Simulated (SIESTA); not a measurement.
## MnPt: equation of state with PBEsol

MnPt:

```
Pt Mn
1.0
     2.83000    0.00000    0.00000
     0.00000    2.83000    0.00000
     0.00000    0.00000    3.66000
Pt Mn
1 1
Direct
  0.50000 0.50000 0.50000
  0.00000 0.00000 0.00000
```

```yaml
Program: SIESTA 5.4.2
Task: equation of state
Functional: PBEsol
Potentials_or_basis: PseudoDojo 0.4 standard (PBEsol files)
Basis: DZP (energy shift 0.003 Ry; two zetas on semicore shells)
Grid_cutoff: 800 Ry
Energy_shift: 0.003 Ry
k_mesh: 7 × 7 × 5
Occupations: fermi-dirac, width 0.05 eV
Spin: collinear spin, ferromagnetic start
Starting_moments: "[0.0, 4.0] μB"
```

| Property | Result |
| --- | --- |
| Equilibrium volume | 14.38 Å³/atom |
| Bulk modulus at fixed shape and positions | 185 GPa |
| Pressure derivative of the bulk modulus | 5.4 (rough: it moves with the points fitted) |

Energy against volume, from the lowest point:
```
volume (Å³/atom)  energy (meV/atom)
          13.777              15.91
          14.070               3.84
          14.363               0.00
          14.656               3.04
          14.949              11.96
          15.243              26.38
          15.536              45.62
```

All runs of the series together: 8.5 min on 1 thread of Arm Neoverse V2, with other jobs on the host.

Caveat: short orbitals over semicore shells can move pressures by several GPa; the cell was scaled at fixed shape and fractional positions, which overstates the stiffness of a crystal with free parameters, most of all of layers and chains; the basis of atomic orbitals isn't converged, which shifts pressures, moduli and gaps. The run has no spin-orbit coupling, so splittings on Pt are missing.
